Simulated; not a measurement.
Runs of the program on Si. It takes space group I4/mmm (No. 139, tetragonal). Conventional cell: a = 3.254 Å, b = 3.254 Å, c = 2.641 Å, α = 90.00°, β = 90.00°, γ = 90.00°. Around Si (site symmetry 4/mmm) lie 10 Si at 2.64 to 2.65 Å. This isn't the form of Si at room conditions, which is diamond.

| task | level | cutoff (eV) | points for each segment of the path | gap on the mesh (eV) | pressure (GPa) | V0 of scaled cells (Å³/atom) | B0 (GPa) |
| --- | --- | --- | --- | --- | --- | --- | --- |
| band structure | r2SCAN | 500 | 14 | none | -0.1 | - | - |
| equation of state | LDA | 420 | - | - | - | (a) | 97 |
| equation of state | r2SCAN | 500 | - | - | - | (b) | 94 |
| band structure | LDA | 420 | 14 | none | -0.3 | - | - |

Alike in all rows: potentials or basis built-in PAW; no spin polarisation; cell as given; k mesh 13 × 13 × 13; smearing fermi-dirac 0.05 eV.

Fill in the values left out.

(a) 13.94; (b) 13.96.

Caveats: the PAW data sets come from PBE, with cores solved anew for the run's functional, which leaves a small shift of forces and pressure (some runs); the cell was scaled at fixed shape and fractional positions, which overstates the stiffness of a crystal with free parameters, most of all of layers and chains (some runs); the PAW data sets were made with another functional, which shifts forces and pressure a little (some runs).

A gap of «none» marks a metal or a gap under the smearing width.

Wall time of the runs: LDA band structure, 1.3 s; r2SCAN band structure, 2.6 s; LDA equation of state, 5.6 s; r2SCAN equation of state, 11 s. They ran on 2 threads of Arm Neoverse V2. Each time covers all that its run computed. The hosts were shared, and the program was a development build.
